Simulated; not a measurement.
# ZnCdSeS (P3m1): reference runs

Reference runs on ZnCdSeS: the cell as given.

All numbers are computed with an electronic-structure code; they aren't measurements. Logs are shortened: lines on timing, memory, paths and dates and some standing lists are left out, and cuts for length are marked.

## 1. Starting point

Symmetry: P3m1, No. 156, trigonal system. Conventional cell: a = 4.108 Å, b = 4.108 Å, c = 6.828 Å, α = 90.00°, β = 90.00°, γ = 120.00°. Cd (site symmetry 3m) is surrounded by 1 S at 2.56 Å and 3 Se at 2.62 Å. Around Se (site symmetry 3m) lie 1 Zn at 2.49 Å and 3 Cd at 2.62 Å. Around Zn (site symmetry 3m) lie 3 S at 2.46 Å and 1 Se at 2.49 Å. S (site symmetry 3m) is surrounded by 3 Zn at 2.46 Å and 1 Cd at 2.56 Å.

The cell comes from a database or a generator and needn't be the stable form of this composition.

## 2. Single point, PBE

Input file input.yaml:

```yaml
crystal:
  lattice:
    - [4.1075228786, 0.0, 0.0]
    - [-2.0537614393, 3.5572191595, 0.0]
    - [0.0, 0.0, 6.827649]
  atoms:
    - { symbol: Cd, position: [0.0, 0.0, 0.51697] }
    - { symbol: Se, position: [0.3333333333, 0.6666666667, 0.353565] }
    - { symbol: Zn, position: [0.3333333333, 0.6666666667, 0.989503] }
    - { symbol: S, position: [0.0, 0.0, 0.891962] }
kpoints:
  mp_grid: { grid: [8, 8, 4] }
scf:
  occupations: { method: fermi_dirac, width: 0.05 }
hamiltonian:
  xc: pbe
  pseudopotentials: { kind: all_electron, lapw: { basis_error: 0.001 } }
output:
  forces: true
  stress: true
  eigenvalues: true
  populations: true
```

Potentials or basis: all-electron LAPW, scalar-relativistic.

Started as:

```bash
$ dft run input.yaml --threads 2 --pin off --max-ram 6144MiB --backend cpu --events-out ev --progress --plain --runs-dir out
```

The program printed:

```text
Warning: RAYON_NUM_THREADS=2 ignored (pool sized by the plan → 2); use --threads N
Cd: projections on atomic orbitals take those of the free atom 1s2 2s2 2p6 3s2 3p6 3d10 4s2 4p6 4d10 5s2, of charge +0.00 (hamiltonian.pseudopotentials.projection_atoms)
Se: projections on atomic orbitals take those of the free atom 1s2 2s2 2p6 3s2 3p6 3d10 4s2 4p4, of charge +0.00 (hamiltonian.pseudopotentials.projection_atoms)
Zn: projections on atomic orbitals take those of the free atom 1s2 2s2 2p6 3s2 3p6 3d10 4s2, of charge +0.00 (hamiltonian.pseudopotentials.projection_atoms)
S: projections on atomic orbitals take those of the free atom 1s2 2s2 2p6 3s2 3p4, of charge +0.00 (hamiltonian.pseudopotentials.projection_atoms)
LAPW: plane waves up to 8.885 Å⁻¹, error target 1.0e-3 eV per atom; small_component_spin mean_spin; S in spheres of 1.199 Å, 14 of its electrons in bands, Dirac shells []; Zn in spheres of 1.264 Å, 20 of its electrons in bands, Dirac shells []; Se in spheres of 1.221 Å, 24 of its electrons in bands, Dirac shells []; Cd in spheres of 1.312 Å, 30 of its electrons in bands, Dirac shells [] (how accurate: hamiltonian.pseudopotentials.lapw.basis_error, Limitations)
Engine: dft, aarch64-unknown-linux-gnu
Pseudopotentials: kind: all_electron
Pseudopotential: Cd, LAPW, valence charge 30, lapw/all_electron/scalar/gaussian/Cd, Koelling and Harmon's equation, gaussian nucleus
Pseudopotential: Se, LAPW, valence charge 24, lapw/all_electron/scalar/gaussian/Se, Koelling and Harmon's equation, gaussian nucleus
Pseudopotential: Zn, LAPW, valence charge 20, lapw/all_electron/scalar/gaussian/Zn, Koelling and Harmon's equation, gaussian nucleus
Pseudopotential: S, LAPW, valence charge 14, lapw/all_electron/scalar/gaussian/S, Koelling and Harmon's equation, gaussian nucleus
Functional definition: PBE
  parameter kappa = 0.804
  parameter beta = 0.06672455060314922
  exchange = pbe_x(kappa = kappa, mu = beta*pi^2/3)
  correlation = pbe_c(beta = beta)
Crystal: 4 atoms, lattice volume = 99.761 Å³
Basis set: ecut = 300.7971502066509 eV, 1165 PW (Γ), exchange–correlation at level 2
Bands: 53, of which v1, the nominal top of the filled ones, is band 44 counted from 1 (43 counted from 0)
Symmetry: 6 space group operations
Space group: P3m1 (ITA 156), of the structure as read, at distance tolerance 4.6e-5 Å
k-points: 35 of 256 (time reversal used)
Non-local potential: Cd, projectors of the file, none
Non-local potential: Se, projectors of the file, none
Non-local potential: Zn, projectors of the file, none
Non-local potential: S, projectors of the file, none
Initial density: superposition of atomic densities (chi_scale 0.1, normalization cell, long waves kept (reshape's long-wave potential 0.18 eV rms))
Initial wavefunctions: plane waves of lowest kinetic energy (no species holds an atomic orbital)
Functional: x = pbe(κ = 0.804, μ = 0.2195149727645171), c = pbe(β = 0.06672455060314922)
iter 1 solved again at ethr=2.68e-3 eV; its pass at ethr=1.00e-1 eV (dr2=2.36e0 eV) is discarded
SCF iter   1: F=—  HF=-278100.244304 eV  |F-HF|=—  |Δ(HF+E_count)|=         —  Δρ=3.40e-2  dr2=2.36e0  ethr=2.68e-3  ⟨swp⟩=2.0  Hψ=11499  notcnv=0
preconditioner: auto → Resta (q_TF=auto, 2.672 Å⁻¹)  ε∞=4.6  [insulator: Δε(μ)=1.222 eV  Ē_g=11.816 eV  σ=0.050 eV  W_gap=1.00  n_scr=34 (ndim 8)  ℏωp=22.3 eV  f_vac=0.217  D(μ)=0.00/eV (n_scr^D=0)  ε∞_Penn≈4.6]
SCF iter   2: F=—  HF=-278099.488075 eV  |F-HF|=—  |Δ(HF+E_count)|=   7.56e-1  Δρ=1.50e-2  dr2=4.35e-1  ethr=2.68e-3  ⟨swp⟩=2.3  Hψ=5475  notcnv=0
SCF iter   3: F=—  HF=-278099.434283 eV  |F-HF|=—  |Δ(HF+E_count)|=   5.38e-2  Δρ=9.09e-3  dr2=1.56e-1  ethr=4.94e-4  ⟨swp⟩=2.0  Hψ=5633  notcnv=0
SCF iter   4: F=—  HF=-278099.377265 eV  |F-HF|=—  |Δ(HF+E_count)|=         —  Δρ=4.21e-3  dr2=2.99e-2  ethr=1.78e-4  ⟨swp⟩=2.0  Hψ=5614  notcnv=0
the basis was enlarged: its passes take 169.8 KiB over the memory plan, 2 of 2 planned eigensolver slots
iter 5 solved again at ethr=3.19e-6 eV; its pass at ethr=3.40e-5 eV (dr2=2.80e-3 eV) is discarded
SCF iter   5: F=—  HF=-278099.378026 eV  |F-HF|=—  |Δ(HF+E_count)|=   7.61e-4  Δρ=1.35e-3  dr2=2.80e-3  ethr=3.19e-6  ⟨swp⟩=2.0  Hψ=9114  notcnv=0
SCF iter   6: F=—  HF=-278099.378526 eV  |F-HF|=—  |Δ(HF+E_count)|=   5.00e-4  Δρ=5.52e-4  dr2=4.52e-4  ethr=3.18e-6  ⟨swp⟩=2.5  Hψ=5350  notcnv=0
SCF iter   7: F=—  HF=-278099.379071 eV  |F-HF|=—  |Δ(HF+E_count)|=   5.45e-4  Δρ=3.10e-4  dr2=1.58e-4  ethr=5.13e-7  ⟨swp⟩=3.0  Hψ=5465  notcnv=0
SCF iter   8: F=—  HF=-278099.379408 eV  |F-HF|=—  |Δ(HF+E_count)|=   3.37e-4  Δρ=8.13e-5  dr2=1.39e-5  ethr=1.80e-7  ⟨swp⟩=3.0  Hψ=5680  notcnv=0
SCF iter   9: F=—  HF=-278099.379444 eV  |F-HF|=—  |Δ(HF+E_count)|=   3.63e-5  Δρ=2.78e-5  dr2=1.51e-6  ethr=1.58e-8  ⟨swp⟩=3.0  Hψ=5737  notcnv=0
SCF iter  10: F=—  HF=-278099.379443 eV  |F-HF|=—  |Δ(HF+E_count)|=   8.61e-7  Δρ=1.80e-5  dr2=4.04e-7  ethr=1.71e-9  ⟨swp⟩=3.0  Hψ=5522  notcnv=0
SCF iter  11: F=-278099.379444 eV  HF=-278099.379444 eV  |F-HF|=1.30e-8  |Δ(HF+E_count)|=   6.95e-7  Δρ=4.89e-6  dr2=4.20e-8  ethr=4.59e-10  ⟨swp⟩=3.0  Hψ=5666  notcnv=0
SCF 1 converged in 11 iterations: F = -278099.379444 eV  dr2 = 4.20e-8
SCF converged after 11 iterations
Free energy (F): -278099.379444 eV
Harris-Foulkes:  -278099.379444 eV  (|F-HF|=1.30e-8)
Internal energy: -278099.379411 eV  (E = F + TS)
E sigma→0 (E₀):  -278099.379428 eV
Entropy (-TS):   -0.000033 eV (-0.008 meV/atom)
Fermi energy:    7.871480 eV
--- Per-component energies (eV) ---
  E_band       = -7823.951159
  E_kinetic    = 287852.249565
  E_xc         = -9253.782737
  E_electrostatic = -556697.846239  (all electrons and nuclei)
  E_smearing   = -0.000033  (= −TS)
  E_closure    = 0.000000  (closes the sum)
  E_atoms      = -278087.365961  (free atoms, spherical and without spin; not in F)
  Σ components = -278099.379444   (vs F -278099.379444, Δ=0.00e0)
  Basis errors (estimates in eV, not in F): energy 3.4e-4 per atom: plane waves 3.1e-4 (1.8e-4 summed), levels above the bands 7.2e-79, relativity 5.4e-8, radial functions 3.6e-5, core shells 3.3e-8; eigenvalues (radial functions only) 2.1e-6; not estimated: angular momenta, meshes, grids; target (lapw.basis_error) 1.0e-3; muffin-tin radii S 1.199 Å, Zn 1.264 Å, Se 1.221 Å, Cd 1.312 Å
--- Forces (eV/Å), atoms counted from 1 ---
  atom   1  Cd     0.00000000     0.00000000    -0.00334456
  atom   2  Se     0.00000000    -0.00000000    -0.01522691
  atom   3  Zn     0.00000000    -0.00000000     0.03648451
  atom   4  S      0.00000000     0.00000000    -0.01791565
  max |Σ_I F_I| component: 2.60e-6 eV/Å
--- Stress (GPa, compression-positive) ---
       -0.464937       0.000000      -0.000000
       -0.000000      -0.464937       0.000000
       -0.000000       0.000000      -0.328826
  P = ⅓ Tr σ = -0.4196 GPa (-4.196 kbar)
--- Band table (eV; the first three rows and the last of 35) ---
  k-point 0: bands = ["-381.5449", "-381.5449", "-381.5322", "-381.5322", "-381.5276", "-199.4085", "-197.6703", "-142.4537", "-142.4537", "-142.4396", "-138.8984", "-138.8636", "-138.8636", "-117.8341", "-94.1461", "-72.0152", "-72.0004", "-72.0004", "-55.2200", "-55.2200", "-55.2032", "-39.1101", "-39.0995", "-39.0995", "-39.0725", "-39.0725", "-5.3255", "-4.7265", "-0.3825", "-0.3825", "-0.2206", "-0.0819", "-0.0819", "0.9332", "0.9332", "1.1935", "1.2116", "1.2116", "2.6189", "6.1677", "6.1677", "6.9929", "7.5450", "7.5450", "8.1297", "9.9938", "13.1983", "13.1983", "13.4355", "14.7658", "14.7658", "15.3812", "16.9120"]
  k-point 1: bands = ["-381.5449", "-381.5449", "-381.5322", "-381.5322", "-381.5276", "-199.4085", "-197.6703", "-142.4537", "-142.4537", "-142.4396", "-138.8984", "-138.8636", "-138.8636", "-117.8341", "-94.1461", "-72.0152", "-72.0004", "-72.0004", "-55.2200", "-55.2200", "-55.2032", "-39.1101", "-39.0995", "-39.0995", "-39.0725", "-39.0725", "-5.2590", "-4.8028", "-0.3828", "-0.3828", "-0.2780", "-0.0827", "-0.0827", "0.9335", "0.9335", "1.0665", "1.2115", "1.2115", "3.2004", "5.9107", "6.2154", "6.2154", "7.4785", "7.4785", "8.9699", "10.1717", "12.9392", "13.2548", "13.2548", "14.5190", "14.5190", "14.8896", "17.3998"]
  k-point 2: bands = ["-381.5449", "-381.5449", "-381.5322", "-381.5322", "-381.5276", "-199.4085", "-197.6703", "-142.4537", "-142.4537", "-142.4396", "-138.8984", "-138.8636", "-138.8636", "-117.8341", "-94.1461", "-72.0152", "-72.0004", "-72.0004", "-55.2200", "-55.2200", "-55.2032", "-39.1101", "-39.0995", "-39.0995", "-39.0725", "-39.0725", "-5.1557", "-4.9159", "-0.3830", "-0.3830", "-0.3326", "-0.0835", "-0.0835", "0.9338", "0.9338", "0.9850", "1.2113", "1.2113", "4.4402", "4.4572", "6.2683", "6.2683", "7.4070", "7.4070", "9.4131", "10.4846", "12.5438", "13.3370", "13.3370", "14.2737", "14.2737", "14.3210", "17.8952"]
  k-point 34: bands = ["-381.5449", "-381.5449", "-381.5322", "-381.5322", "-381.5276", "-199.4085", "-197.6703", "-142.4537", "-142.4537", "-142.4396", "-138.8984", "-138.8636", "-138.8636", "-117.8341", "-94.1461", "-72.0152", "-72.0005", "-72.0005", "-55.2204", "-55.2203", "-55.2032", "-39.1100", "-39.0996", "-39.0995", "-39.0724", "-39.0724", "-4.6525", "-4.6018", "-0.3147", "-0.1780", "-0.1264", "-0.0762", "0.1864", "1.0500", "1.1131", "1.1653", "1.2045", "1.3970", "2.7024", "3.4046", "4.4647", "5.2865", "5.9558", "6.1188", "10.9748", "11.1214", "12.5960", "12.9432", "13.7981", "14.6301", "15.4403", "16.5564", "16.8098"]
--- Löwdin populations: 4 sites ---
  site symbol       q [e]
     0     Cd     46.7639
     1     Se     35.0481
     2     Zn     28.7650
     3      S     17.0335
  spilling = 0.003043 (of n_electrons = 128.000000)
```

Wall time 66 s (2 threads of Arm Neoverse V1, shared host); peak memory 0.63 GiB.

What came out:

```yaml
Free_energy: -278099.3794 eV
Pressure: -0.4 GPa
Largest_force: 0.036 eV/Å
Band_gap_on_the_k_mesh: 0.58 eV, direct
Loewdin_charges: Cd +1.24; Se -1.05; Zn +1.24; S -1.03 e
```

Forces on the atoms (eV/Å):
```
Cd   0.000  0.000 -0.003
Se   0.000  0.000 -0.015
Zn   0.000  0.000  0.036
S    0.000  0.000 -0.018
```

Levels at points of the mesh, in eV from the valence-band top:
```csv
k point,band 41,band 42,band 43,band 44,band 45,band 46,band 47,band 48
"(0.00, 0.00, 0.00)",-1.38,-0.55,0.00,0.00,0.58,2.45,5.65,5.65
"(0.00, 0.00, -0.50)",-1.28,-1.28,-0.14,-0.14,1.87,2.94,5.00,5.79
"(0.00, -0.50, 0.00)",-3.09,-2.37,-1.76,-0.79,2.81,3.44,4.56,6.12
"(0.00, -0.50, -0.50)",-2.16,-1.83,-1.68,-1.09,2.57,2.90,4.21,5.24
```

Caveat: the atomic charges don't sum to the cell's charge.
